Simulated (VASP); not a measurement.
Crystal: Al3Cu2.

```
Cu Al
1.0
     4.09195    0.00000    0.00000
    -2.04598    3.54373    0.00000
     0.00000    0.00000    4.99278
Cu Al
2 3
Cartesian
  2.0460 1.1812 0.8013
  0.0000 2.3625 4.1915
  2.0460 1.1812 3.2457
  0.0000 2.3625 1.7471
  0.0000 0.0000 0.0000
```

The cell comes from a database or a generator and needn't be the stable form of this composition.

* Program: VASP 6.6.1
* Task: single point
* Functional: PBE
* Potentials or basis: VASP PAW PBE potentials, release 64 (Cu, Al)
* Cutoff: 520 eV
* k mesh: 8 × 8 × 6
* Occupations: fermi-dirac, width 0.05 eV
* Spin: no spin polarisation

On this cell: pressure 4.0 GPa; largest force 0.102 eV/Å; band gap on the k mesh none (metal or under the smearing width).

The same run follows on a disturbed copy (atoms moved at random, drawn with an rms of 0.05 Å):

```
CELL_PARAMETERS angstrom
4.09195 0.00000 0.00000
-2.04598 3.54373 0.00000
0.00000 0.00000 4.99278
ATOMIC_POSITIONS crystal
Cu 0.66979 0.33182 0.16768
Cu 0.32861 0.66354 0.84105
Al 0.65997 0.32290 0.65487
Al 0.34223 0.66332 0.35039
Al 0.01813 0.00495 0.99980
```

Problem. What changes?

Solution. The energy (extrapolated to zero smearing) moves by +6.0 meV/atom; pressure 4.3 GPa; largest force 0.599 eV/Å; band gap on the k mesh none (metal or under the smearing width).

Forces on the atoms (eV/Å):
```
Cu   0.274  0.081 -0.129
Cu   0.256  0.003 -0.014
Al   0.121  0.155 -0.128
Al  -0.112  0.013  0.197
Al  -0.539 -0.252  0.074
```

Stress tensor (GPa, compression positive):
```
 4.14 -0.51 -0.06
-0.51  4.56 -0.01
-0.06 -0.01  4.27
```

Run times: of two timed runs behind this (PBE single point; inputs of 5 atoms), the shorter took 43 s of wall time and the longer 3 min, on one MPI rank of Intel Xeon 6975P-C (Granite Rapids). Launch command: `mpirun -np 1 vasp_std > vasp.out`. The hosts were shared with other jobs.
